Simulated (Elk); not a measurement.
An Elk run on CsI with settings drawn from a wide range, so not all are converged; totals and levels move with the basis, and no second program has checked them. Theory: DFT, LDA (Perdew-Wang), all-electron APW+lo, Dirac cores, scalar-relativistic bands in Elk 11.2.3 with local patches. Elk's input is in atomic units.

Command: `OMP_NUM_THREADS=1 elk` The run took 30 s on 1 thread of Arm Neoverse N1, on a shared host, peak memory 0.1 GiB.

```
tasks
  0
  110
  115
  21

xctype
  3

rgkmax
  7

gmaxvr
  12

lmaxapw
  9

lmaxo
  8

lmaxi
  4

nrmtscf
  2.5

nempty
  4

epspot
  1e-07

epsengy
  1e-05

maxscl
  60

swidth
  0.001

stype
  0

lradstp
  4

mixtype
  3

hmaxvr
  6

tforce
  .false.

sppath
  './'

avec
  8.74337547820 0.00000000000 0.00000000000
  0.00000000000 8.74337547820 0.00000000000
  0.00000000000 0.00000000000 8.74337547820

atoms
  2
  'Cs.in'
  1
  0.000000000000 0.000000000000 0.000000000000   0.000 0.000 0.000
  'I.in'
  1
  0.500000000000 0.500000000000 0.500000000000   0.000 0.000 0.000

ngridk
  5 5 5

plot1d
  8 30
  0.0000000000 0.0000000000 0.0000000000
  0.0000000000 0.5000000000 0.0000000000
  0.5000000000 0.5000000000 0.0000000000
  0.0000000000 0.0000000000 0.0000000000
  0.5000000000 0.5000000000 0.5000000000
  0.0000000000 0.5000000000 0.0000000000
  0.5000000000 0.5000000000 0.5000000000
  0.5000000000 0.5000000000 0.0000000000
```

Muffin-tin radii in the species files: I 2.60, Cs 2.80 bohr.

The cell comes from COD entry 9008790, which wasn't checked; take it as a given geometry. The listed cell was then made from it by scaling, straining or moving an atom.

Spin–orbit coupling is left out, though it moves levels of the heavy atoms by tenths of an eV or more.

What does the run give?

It converged; total energy -14897.5920 Ha, charge error 0.0002 e; sphere charges Cs1 52.99, I2 50.95 e; gap 3.40 eV, indirect from M (0.5, 0.5, 0) to Γ; Cs1 core levels 1s 35727.5, 2s 5598.0, 2p1/2 5268.6, 2p3/2 4916.8, 3s 1158.3, 3p1/2 1020.5, 3p3/2 953.1, 3d3/2 709.9, 3d5/2 695.6, 4s 213.1, 4p1/2 163.6, 4p3/2 149.7 eV below the valence-band top; 17 SCF iterations.
